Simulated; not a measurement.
# SiC (Moissanite): a point defect seen from the nuclei (Sb on a Si site), part 2 of 3

How do the nuclei near a point defect see it? The defect is Sb on a Si site in SiC (Moissanite) (cell charge 0), first unrelaxed. The cell is a supercell built from a COD entry. Planned: a relaxation, then r2SCAN, then a check of algorithm with beta with ndim.

DFT, PBE, plane-wave PAW, default files, scalar-relativistic, as far as a step names no other. The steps go on from the part before.

## Step 3: R2SCAN at the relaxed positions

File input.yaml:

```yaml
crystal:
  lattice:
    - [6.152, 0.0, 0.0]
    - [-4.614, 7.991682426, 0.0]
    - [0.0, 0.0, 10.096]
  atoms:
    - { symbol: Sb, position: [0.167471903, 0.2225266118, 0.0042689287], spin: 1.0 }
    - { symbol: Si, position: [0.166768855, 0.2224183738, 0.5040273284] }
    - { symbol: Si, position: [0.1645915568, 0.5581633462, 0.0029835221] }
    - { symbol: Si, position: [0.1656242531, 0.5563445093, 0.502640588] }
    - { symbol: Si, position: [0.1676693987, 0.8852947016, 0.0029381075] }
    - { symbol: Si, position: [0.1659662062, 0.8876286796, 0.5026385942] }
    - { symbol: Si, position: [0.6668128515, 0.2223392944, 0.0032790359] }
    - { symbol: Si, position: [0.6676477826, 0.2236447319, 0.5030009291] }
    - { symbol: Si, position: [0.6747545767, 0.5610922239, 0.0028383734] }
    - { symbol: Si, position: [0.6690039084, 0.5567653838, 0.502792822] }
    - { symbol: Si, position: [0.6586972764, 0.8831509165, 0.0027758077] }
    - { symbol: Si, position: [0.6649617533, 0.8871812839, 0.5028160783] }
    - { symbol: Si, position: [0.3359967596, 0.1086022062, 0.2582940854] }
    - { symbol: Si, position: [0.3361690252, 0.1090498351, 0.7475390388] }
    - { symbol: Si, position: [0.3369065459, 0.449108282, 0.2581479298] }
    - { symbol: Si, position: [0.3364268089, 0.4485932724, 0.7475422246] }
    - { symbol: Si, position: [0.3331322361, 0.7776633281, 0.2529217517] }
    - { symbol: Si, position: [0.3324074961, 0.7772175608, 0.7520859614] }
    - { symbol: Si, position: [0.82690005, 0.1084747865, 0.2582078557] }
    - { symbol: Si, position: [0.8273826559, 0.1088627225, 0.7476866358] }
    - { symbol: Si, position: [0.8334151596, 0.4447553352, 0.2528130778] }
    - { symbol: Si, position: [0.8334768918, 0.4447135676, 0.7520252814] }
    - { symbol: Si, position: [0.83370219, 0.7781387206, 0.2528161711] }
    - { symbol: Si, position: [0.8341968087, 0.7782979111, 0.7520846828] }
    - { symbol: C, position: [0.1669496472, 0.2223867972, 0.2088677018] }
    - { symbol: C, position: [0.1667205167, 0.2221757695, 0.6925214943] }
    - { symbol: C, position: [0.1666976657, 0.5549219259, 0.189928699] }
    - { symbol: C, position: [0.165159745, 0.556059047, 0.6888604845] }
    - { symbol: C, position: [0.1671324194, 0.8893652322, 0.1899400573] }
    - { symbol: C, position: [0.1658659217, 0.8873768312, 0.688820502] }
    - { symbol: C, position: [0.6663752655, 0.2216901095, 0.1903408291] }
    - { symbol: C, position: [0.6681184939, 0.2239817494, 0.6882482499] }
    - { symbol: C, position: [0.6661342793, 0.5553923018, 0.1898013004] }
    - { symbol: C, position: [0.6694158633, 0.5565927683, 0.6891920785] }
    - { symbol: C, position: [0.6668828595, 0.8890946496, 0.1898844663] }
    - { symbol: C, position: [0.6649056121, 0.8868178646, 0.6892030571] }
    - { symbol: C, position: [0.334075529, 0.1105960558, 0.4432449543] }
    - { symbol: C, position: [0.3470511461, 0.1008893628, 0.933234962] }
    - { symbol: C, position: [0.3345408564, 0.4461151701, 0.4433688431] }
    - { symbol: C, position: [0.3491262964, 0.4651206609, 0.9336050709] }
    - { symbol: C, position: [0.3329848872, 0.7777137158, 0.4393442591] }
    - { symbol: C, position: [0.3295395515, 0.7752489332, 0.9392708923] }
    - { symbol: C, position: [0.831359824, 0.1103819947, 0.4432799443] }
    - { symbol: C, position: [0.8044221099, 0.1002901508, 0.9335300352] }
    - { symbol: C, position: [0.8332221863, 0.4447207642, 0.4392132808] }
    - { symbol: C, position: [0.8319778289, 0.4435078207, 0.939951023] }
    - { symbol: C, position: [0.8337227003, 0.7783049674, 0.4393885816] }
    - { symbol: C, position: [0.8375358452, 0.7812277727, 0.9396803173] }
magnetization:
  spin_polarized: true
kpoints:
  mp_grid: { grid: [4, 3, 2] }
scf:
  occupations: { method: fermi_dirac, width: 0.01 }
hamiltonian:
  xc: r2scan
  pseudopotentials: { kind: paw }
output:
  forces: true
  stress: true
  populations: true
  efg: { quadrupole_moments_barn: { Sb: -0.543 }, contact_densities: true }
```

Command:

```console
$ dft run input.yaml --threads 4 --pin off --max-ram 10240MiB --backend cpu --events-out ev --progress --plain --runs-dir out
```

What it wrote:

```text
Warning: RAYON_NUM_THREADS=4 ignored (pool sized by the plan → 4); use --threads N
Sb: output.efg is read without spin–orbit coupling, which moves field gradients at and beside such atoms by some per cent and up to a factor of two; PAW files take it under magnetization.noncollinear and magnetization.spin_orbit
Engine: dft, x86_64-unknown-linux-gnu
Pseudopotentials: kind: paw
Pseudopotential: Sb, paw, valence charge 15, recommended cutoff 500 eV (meta_gga), Sb.paw
Pseudopotential: Si, paw, valence charge 4, recommended cutoff 500 eV (meta_gga), Si.paw
Pseudopotential: C, paw, valence charge 4, recommended cutoff 500 eV (meta_gga), C.paw
Functional definition: r2SCAN
  parameter k0 = 0.174
  parameter k1 = 0.065
  parameter a1 = 4.9479
  exchange = r2scan_x(k0 = k0, k1 = k1, a1 = a1)
  correlation = r2scan_c
Crystal: 48 atoms, lattice volume = 496.368 Å³
Basis set: ecut = 500 eV, 12631 PW (Γ), exchange–correlation on 180×288×300 points (64 copies of the dense FFT grid, shifted against one another)
Bands: 150, of which v1, the nominal top of the filled ones, is band 102 counted from 1 (101 counted from 0)
Symmetry: 1 space group operations
Space group: P1 (ITA 1), of the structure as read, at distance tolerance 7.9e-5 Å
Magnetic group: BNS 1.1 (UNI 1), of the structure as read, at distance tolerance 7.9e-5 Å
k-points: 14 of 24 (time reversal used)
Non-local potential: Sb, projectors of the file, l = 0: 2, l = 1: 2, l = 2: 2, l = 3: 2
Non-local potential: Si, projectors of the file, l = 0: 2, l = 1: 2, l = 2: 2
Non-local potential: C, projectors of the file, l = 0: 2, l = 1: 2, l = 2: 1
PAW form: soft (Blöchl's): semilocal exchange-correlation on the pseudo side does not see the compensation charge
PAW frozen core: Sb, regenerated for the run's functional (the file was generated under x = pbe(κ = 0.804, μ = 0.2195149727645171), c = pbe(β = 0.06672455060314922))
PAW frozen core: Si, regenerated for the run's functional (the file was generated under x = pbe(κ = 0.804, μ = 0.2195149727645171), c = pbe(β = 0.06672455060314922))
PAW frozen core: C, regenerated for the run's functional (the file was generated under x = pbe(κ = 0.804, μ = 0.2195149727645171), c = pbe(β = 0.06672455060314922))
PAW one-centre angular grid: Sb, 590 points (default); XC on 160 Gauss nodes
PAW one-centre angular grid: Si, 302 points (default); XC on 160 Gauss nodes
PAW one-centre angular grid: C, 302 points (default); XC on 239 of its mesh's 2573 points in the sphere
Initial density: superposition of atomic densities (chi_scale 0.1, normalization cell)
Starting moments: Σ|m| = 1 μB on 1 of 48 sites
Initial wavefunctions: pseudopotential atomic-orbital guess
Functional: x = r2scan, c = r2scan; τ floored in thin density (d = 2e-4 eV/Å³)
SCF iter   1: F=—  HF=-27278.839241 eV  |F-HF|=—  |Δ(HF+E_count)|=         —  Δρ=7.45e-2 (↑7.45e-2 ↓7.41e-2)  dr2=1.33e2  dr2_τ=3.61e0  dr2_m=7.58e-1  M=0.068 μB ∫|m|=0.132 μB  β_m=0.30  ethr=3.10e-3  ⟨swp⟩=6.0  Hψ=18154  notcnv=0  defer=725
preconditioner: auto → Kerker (q_TF=auto, 2.351 Å⁻¹)  [metal: Δε(μ)=0.023 eV  Ē_g=13.631 eV  σ=0.010 eV  W_gap=0.44  n_scr=100 (ndim 8)  ℏωp=23.2 eV  f_vac=0.000  D(μ)=5.82/eV (n_scr^D=24)]
spin=Collinear: Kerker preconditioning applied to the charge; magnetization (m = ρ↑ − ρ↓) channel mixes plain (no charge-response kernel on spin).
SCF iter   2: F=—  HF=-27257.606798 eV  |F-HF|=—  |Δ(HF+E_count)|=    2.12e1  Δρ=4.84e-2 (↑4.84e-2 ↓4.81e-2)  dr2=5.63e1  dr2_τ=2.48e-1  dr2_m=3.79e-1  M=0.079 μB ∫|m|=0.134 μB  β_m=0.30  ethr=3.10e-3  ⟨swp⟩=2.9  Hψ=7849  notcnv=0  defer=1144  κ⁻¹=1.0e0(r=1)
preconditioner: auto → Resta (q_TF=auto, 2.351 Å⁻¹)  ε∞=4.0  [insulator: Δε(μ)=0.028 eV  Ē_g=13.296 eV  σ=0.010 eV  W_gap=0.59  n_scr=100 (ndim 8)  ℏωp=23.2 eV  f_vac=0.000  D(μ)=2.33/eV (n_scr^D=4)  ε∞_Penn≈4.0]
spin=Collinear: Resta preconditioning applied to the charge; magnetization (m = ρ↑ − ρ↓) channel mixes plain (no charge-response kernel on spin).
[... 6 lines left out ...]
[... 90 lines left out ...]
  atom  28  C  V_zz =    +0.138037   η = 0.3208   by run symmetry: allowed
            electrostatic potential = -419.240781 V   contact ρ = 864.549822 e/Å³   contact ρ_s (e/Å³): all electrons -0.000002, valence -0.000002
  atom  29  C  V_zz =    +0.218233   η = 0.5478   by run symmetry: allowed
            electrostatic potential = -419.022169 V   contact ρ = 864.559861 e/Å³   contact ρ_s (e/Å³): all electrons +0.000002, valence +0.000002
  atom  30  C  V_zz =    +0.116777   η = 0.6137   by run symmetry: allowed
            electrostatic potential = -419.231046 V   contact ρ = 864.548875 e/Å³   contact ρ_s (e/Å³): all electrons -0.000000, valence +0.000000
  atom  31  C  V_zz =    +0.304609   η = 0.6258   by run symmetry: allowed
            electrostatic potential = -418.925091 V   contact ρ = 864.566040 e/Å³   contact ρ_s (e/Å³): all electrons -0.000001, valence -0.000001
  atom  32  C  V_zz =    +0.089849   η = 0.2652   by run symmetry: allowed
            electrostatic potential = -419.254448 V   contact ρ = 864.521460 e/Å³   contact ρ_s (e/Å³): all electrons +0.000003, valence +0.000004
  atom  33  C  V_zz =    +0.244823   η = 0.3776   by run symmetry: allowed
            electrostatic potential = -419.014944 V   contact ρ = 864.559864 e/Å³   contact ρ_s (e/Å³): all electrons -0.000002, valence -0.000002
  atom  34  C  V_zz =    +0.149927   η = 0.3298   by run symmetry: allowed
            electrostatic potential = -419.211620 V   contact ρ = 864.541707 e/Å³   contact ρ_s (e/Å³): all electrons +0.000002, valence +0.000002
  atom  35  C  V_zz =    +0.254359   η = 0.4330   by run symmetry: allowed
            electrostatic potential = -419.018401 V   contact ρ = 864.561266 e/Å³   contact ρ_s (e/Å³): all electrons +0.000000, valence +0.000000
  atom  36  C  V_zz =    +0.129111   η = 0.5108   by run symmetry: allowed
            electrostatic potential = -419.195752 V   contact ρ = 864.545564 e/Å³   contact ρ_s (e/Å³): all electrons +0.000001, valence +0.000002
  atom  37  C  V_zz =    +0.304740   η = 0.4915   by run symmetry: allowed
            electrostatic potential = -419.180401 V   contact ρ = 864.557375 e/Å³   contact ρ_s (e/Å³): all electrons -0.000001, valence -0.000001
  atom  38  C  V_zz =    +1.924460   η = 0.1855   by run symmetry: allowed
            electrostatic potential = -418.856716 V   contact ρ = 865.305853 e/Å³   contact ρ_s (e/Å³): all electrons -0.000054, valence -0.000054
  atom  39  C  V_zz =    +0.295164   η = 0.4043   by run symmetry: allowed
            electrostatic potential = -419.167038 V   contact ρ = 864.557884 e/Å³   contact ρ_s (e/Å³): all electrons -0.000002, valence -0.000002
  atom  40  C  V_zz =    +1.999241   η = 0.0860   by run symmetry: allowed
            electrostatic potential = -418.692037 V   contact ρ = 865.210109 e/Å³   contact ρ_s (e/Å³): all electrons -0.000017, valence -0.000016
  atom  41  C  V_zz =    +0.207694   η = 0.1951   by run symmetry: allowed
            electrostatic potential = -419.187019 V   contact ρ = 864.542695 e/Å³   contact ρ_s (e/Å³): all electrons +0.000001, valence +0.000001
  atom  42  C  V_zz =    -0.491740   η = 0.7565   by run symmetry: allowed
            electrostatic potential = -419.280039 V   contact ρ = 864.584737 e/Å³   contact ρ_s (e/Å³): all electrons -0.000003, valence -0.000002
  atom  43  C  V_zz =    +0.301345   η = 0.5066   by run symmetry: allowed
            electrostatic potential = -419.168033 V   contact ρ = 864.558091 e/Å³   contact ρ_s (e/Å³): all electrons -0.000001, valence -0.000000
  atom  44  C  V_zz =    +1.933810   η = 0.1391   by run symmetry: allowed
            electrostatic potential = -418.791245 V   contact ρ = 865.281074 e/Å³   contact ρ_s (e/Å³): all electrons -0.000048, valence -0.000047
  atom  45  C  V_zz =    +0.168331   η = 0.0907   by run symmetry: allowed
            electrostatic potential = -419.178066 V   contact ρ = 864.545786 e/Å³   contact ρ_s (e/Å³): all electrons -0.000002, valence -0.000002
  atom  46  C  V_zz =    -0.126441   η = 0.3202   by run symmetry: allowed
            electrostatic potential = -418.976780 V   contact ρ = 864.615532 e/Å³   contact ρ_s (e/Å³): all electrons -0.000020, valence -0.000019
  atom  47  C  V_zz =    +0.191436   η = 0.1361   by run symmetry: allowed
            electrostatic potential = -419.180635 V   contact ρ = 864.548512 e/Å³   contact ρ_s (e/Å³): all electrons -0.000002, valence -0.000002
  atom  48  C  V_zz =    -0.270545   η = 0.6385   by run symmetry: allowed
            electrostatic potential = -419.110575 V   contact ρ = 864.597888 e/Å³   contact ρ_s (e/Å³): all electrons -0.000011, valence -0.000010
--- Band table (eV; the first three rows and the last of 28) ---
[... 4 lines left out ...]
--- Löwdin populations: 48 sites ---
  site symbol       q [e]    m [muB]
[... 48 lines left out ...]
  spilling = 0.010837 (of n_electrons = 203.000000)
```

Wall time 2.4 min (4 threads of AMD EPYC 9R14 (Zen 4), shared host); peak memory 4.1 GiB.

At the end: no gap over 0.1 eV on the mesh, largest force 0.117 eV/Å, pressure 4.1 GPa.

What changed since step 2 (V_zz in 10²¹ V/m²; 12 of 48 rows, with the four largest changes of size):

| site | atoms | V_zz, PBE relaxed | V_zz, r2SCAN | η, PBE relaxed | η, r2SCAN |
| --- | --- | --- | --- | --- | --- |
| Sb | 1 | 2.38 | 2.64 | 0.15 | 0.14 |
| C38 | 38 | 1.88 | 1.92 | 0.19 | 0.19 |
| C44 | 44 | 1.89 | 1.93 | 0.14 | 0.14 |
| C25 | 25 | 2.09 | 2.13 | 0.01 | 0.01 |
| C40 | 40 | 1.95 | 2.00 | 0.09 | 0.09 |
| Si7 | 7 | -0.88 | -0.91 | 0.09 | 0.09 |
| Si3 | 3 | -0.97 | -0.99 | 0.15 | 0.17 |
| Si5 | 5 | -0.79 | -0.82 | 0.41 | 0.41 |
| Si9 | 9 | -0.65 | -0.68 | 0.37 | 0.35 |
| Si14 | 14 | 1.15 | 1.21 | 0.71 | 0.67 |
| Si16 | 16 | 1.21 | 1.27 | 0.76 | 0.71 |
| Si20 | 20 | 1.12 | 1.17 | 0.74 | 0.70 |

The sizes of the gradients above 0.15 moved by 2.6 % in the median, 21 % at the site that moves most (small gradients counted from 0.15; Si17, -0.16 to -0.13). The cutoff follows the datasets, from 420 to 500 eV.

(Continued in part 3 of 3.)
